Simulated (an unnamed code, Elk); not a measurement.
RbCl: a sweep of one setting

```yaml
crystal:
  lattice:
    - [3.74200, 0.00000, 0.00000]
    - [0.00000, 3.74200, 0.00000]
    - [0.00000, 0.00000, 3.74200]
  atoms:
    - { symbol: Rb, position: [0.00000, 0.00000, 0.00000] }
    - { symbol: Cl, position: [0.50000, 0.50000, 0.50000] }
```

Atom numbers follow the list: Rb1, Cl2.

Conventional cell: a = 3.742 Å, b = 3.742 Å, c = 3.742 Å, α = 90.00°, β = 90.00°, γ = 90.00°. Rb (atom 1) has 8 Cl at 3.24 Å as nearest neighbours. Around Cl (atom 2) lie 8 Rb at 3.24 Å.

The geometry is COD entry 1011313, unchecked; take it as a test cell.

Sphere radii of the base run: Rb 2.60, Cl 2.20 bohr.

Level of theory: DFT, PBE, all-electron APW+lo, Dirac cores, scalar-relativistic bands (Elk 11.2.3 with local patches).

Settings: a Γ-centred 6×6×6 k mesh, Fermi–Dirac smearing of 0.0272 eV, R·Kmax = 8 on the mean sphere radius, lmax = 10, no spin polarisation; local orbitals for empty d or f shells were added to the species files; the unnamed code's LAPW agrees with Elk's plain run of this crystal within 0.15 eV in the gap (where the two part, Elk's levels and gaps are left out). One setting is then changed at a time.

```
                        basis extension  free energy less the base's (meV/atom)  gap on the mesh (eV)  Rb1 1s below the valence-band top (eV)  charge in the sphere of Rb1 (e)  loops  basis size at Γ
                        as above (base)                                     0.0                 5.773                                15020.35                           35.436     17              279
    nxoapwlo = 1 (LAPW in place of APW)                                       ?                 5.755                                15020.38                           35.436     17              279
nxlo = 2 with conduction local orbitals                                       ?                 5.766                                15020.36                           35.436     17              434
```

(1) Fill in "free energy less the base's (meV/atom)" for the row "nxoapwlo = 1 (LAPW in place of APW)".

(2) What belongs in the row "nxlo = 2 with conduction local orbitals", column "free energy less the base's (meV/atom)"?

Results:

(1) 1.8.

(2) -2.2.

Wall times with 2 atoms in the input: unnamed code, 7.9 s, on one thread of Arm Neoverse processors (where recorded). The unnamed code was a development build.
